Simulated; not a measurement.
Input, command and steps of a relaxation.

```yaml
crystal:
  lattice:
    - [5.531467364, 0.0, 0.0]
    - [0.0, 3.318311053, 0.0]
    - [0.0, 0.0, 6.6077105139]
  atoms:
    - { symbol: Ca, position: [0.2488700716, 0.25, 0.8811365616] }
    - { symbol: Ca, position: [0.7511299284, 0.75, 0.1188634384] }
    - { symbol: Ca, position: [0.7488700716, 0.25, 0.6188634384] }
    - { symbol: Ca, position: [0.2511299284, 0.75, 0.3811365616] }
    - { symbol: F, position: [0.4708325452, 0.25, 0.1714900657] }
    - { symbol: F, position: [0.5291674548, 0.75, 0.8285099343] }
    - { symbol: F, position: [0.9708325452, 0.25, 0.3285099343] }
    - { symbol: F, position: [0.0291674548, 0.75, 0.6714900657] }
    - { symbol: F, position: [0.6450224051, 0.75, 0.4307106221] }
    - { symbol: F, position: [0.3549775949, 0.25, 0.5692893779] }
    - { symbol: F, position: [0.1450224051, 0.75, 0.0692893779] }
    - { symbol: F, position: [0.8549775949, 0.25, 0.9307106221] }
basis:
  ecutwfc: 420
kpoints:
  mp_grid: { grid: [4, 6, 4] }
hamiltonian:
  xc: lda
scf:
  occupations: { method: gaussian, width: 0.02 }
output:
  forces: true
  stress: true
  eigenvalues: true
  write_density: true
  write_potential: true
  elf: true
  volumetric_format: npy
relax:
  adjacent_minimum: "off"
  f_tol: 0.01
  max_steps: 30
  cell: { stress_tol: 0.1, fix: [volume] }
```

```bash
dft run input.yaml --threads 2 --pin off --max-ram 5120MiB --backend cpu --events-out ev --progress --plain --runs-dir out
```

Theory: DFT LDA, scalar-relativistic, plane waves, PAW.

The volume is held at 0.88 times that of the relaxed cell.

Of 5 frames 4 are shown, positions in Å and forces in eV/Å; the SCF threshold varies from step to step. Steps run on the plane waves of an earlier cell, with a Pulay correction in the pressure. The basis is chosen afresh for the last frame, the zero of the energies, and at times for earlier ones too; energy and pressure can step there, also at an unchanged geometry. Where two frames share a geometry here, they differ by under 2 meV/atom and 0.3 GPa.

```xyz
12
Lattice="5.5315 0.0000 0.0000 0.0000 3.3183 0.0000 0.0000 0.0000 6.6077" Properties=species:S:1:pos:R:3:forces:R:3 pbc="T T T" step=1 free_energy_over_end_meV_per_atom=0.31 pressure_GPa=17.83
Ca    1.3766    0.8296    5.8223    0.0220    0.0000   -0.0533
Ca    4.1549    2.4887    0.7854   -0.0220    0.0000    0.0533
Ca    4.1424    0.8296    4.0893    0.0220    0.0000    0.0533
Ca    1.3891    2.4887    2.5184   -0.0220    0.0000   -0.0533
F     2.6044    0.8296    1.1332   -0.0284    0.0000    0.0585
F     2.9271    2.4887    5.4746    0.0284    0.0000   -0.0585
F     5.3701    0.8296    2.1707   -0.0284    0.0000   -0.0585
F     0.1613    2.4887    4.4370    0.0284    0.0000    0.0585
F     3.5679    2.4887    2.8460    0.0025    0.0000    0.0015
F     1.9635    0.8296    3.7617   -0.0025    0.0000   -0.0015
F     0.8022    2.4887    0.4578    0.0025    0.0000   -0.0015
F     4.7293    0.8296    6.1499   -0.0025    0.0000    0.0015
12
Lattice="5.5166 0.0000 0.0000 0.0000 3.3213 0.0000 0.0000 0.0000 6.6195" Properties=species:S:1:pos:R:3:forces:R:3 pbc="T T T" step=2 free_energy_over_end_meV_per_atom=0.06 pressure_GPa=17.64
Ca    1.3782    0.8303    5.8302   -0.0088    0.0000   -0.0279
Ca    4.1385    2.4910    0.7893    0.0088    0.0000    0.0279
Ca    4.1365    0.8303    4.0990   -0.0088    0.0000    0.0279
Ca    1.3802    2.4910    2.5204    0.0088    0.0000   -0.0279
F     2.5902    0.8303    1.1431   -0.0036    0.0000    0.0201
F     2.9264    2.4910    5.4763    0.0036    0.0000   -0.0201
F     5.3486    0.8303    2.1666   -0.0036    0.0000   -0.0201
F     0.1681    2.4910    4.4529    0.0036    0.0000    0.0201
F     3.5597    2.4910    2.8542    0.0137    0.0000    0.0013
F     1.9569    0.8303    3.7653   -0.0137    0.0000   -0.0013
F     0.8014    2.4910    0.4555    0.0137    0.0000   -0.0013
F     4.7152    0.8303    6.1639   -0.0137    0.0000    0.0013
12
Lattice="5.5114 0.0000 0.0000 0.0000 3.3205 0.0000 0.0000 0.0000 6.6274" Properties=species:S:1:pos:R:3:forces:R:3 pbc="T T T" step=3 free_energy_over_end_meV_per_atom=0.01 pressure_GPa=17.56
Ca    1.3768    0.8301    5.8341   -0.0080    0.0000   -0.0101
Ca    4.1346    2.4904    0.7933    0.0080    0.0000    0.0101
Ca    4.1325    0.8301    4.1069   -0.0080    0.0000    0.0101
Ca    1.3789    2.4904    2.5204    0.0080    0.0000   -0.0101
F     2.5860    0.8301    1.1474    0.0016    0.0000    0.0062
F     2.9254    2.4904    5.4800   -0.0016    0.0000   -0.0062
F     5.3417    0.8301    2.1663    0.0016    0.0000   -0.0062
F     0.1697    2.4904    4.4611   -0.0016    0.0000    0.0062
F     3.5589    2.4904    2.8596    0.0031    0.0000   -0.0006
F     1.9524    0.8301    3.7678   -0.0031    0.0000    0.0006
F     0.8033    2.4904    0.4541    0.0031    0.0000    0.0006
F     4.7081    0.8301    6.1733   -0.0031    0.0000   -0.0006
12
Lattice="5.5139 0.0000 0.0000 0.0000 3.3180 0.0000 0.0000 0.0000 6.6294" Properties=species:S:1:pos:R:3:forces:R:3 pbc="T T T" step=5 free_energy_over_end_meV_per_atom=0.00 pressure_GPa=17.54
Ca    1.3759    0.8295    5.8337    0.0012    0.0000    0.0014
Ca    4.1380    2.4885    0.7958   -0.0012    0.0000   -0.0014
Ca    4.1328    0.8295    4.1105    0.0012    0.0000   -0.0014
Ca    1.3811    2.4885    2.5189   -0.0012    0.0000    0.0014
F     2.5871    0.8295    1.1481    0.0004    0.0000   -0.0009
F     2.9268    2.4885    5.4813   -0.0004    0.0000    0.0009
F     5.3440    0.8295    2.1666    0.0004    0.0000    0.0009
F     0.1699    2.4885    4.4629   -0.0004    0.0000   -0.0009
F     3.5609    2.4885    2.8611    0.0008    0.0000    0.0015
F     1.9530    0.8295    3.7683   -0.0008    0.0000   -0.0015
F     0.8040    2.4885    0.4536    0.0008    0.0000   -0.0015
F     4.7099    0.8295    6.1759   -0.0008    0.0000    0.0015
```

It took 100 s on 2 threads of AMD EPYC (Zen 3), on a shared host, peak memory 0.53 GiB.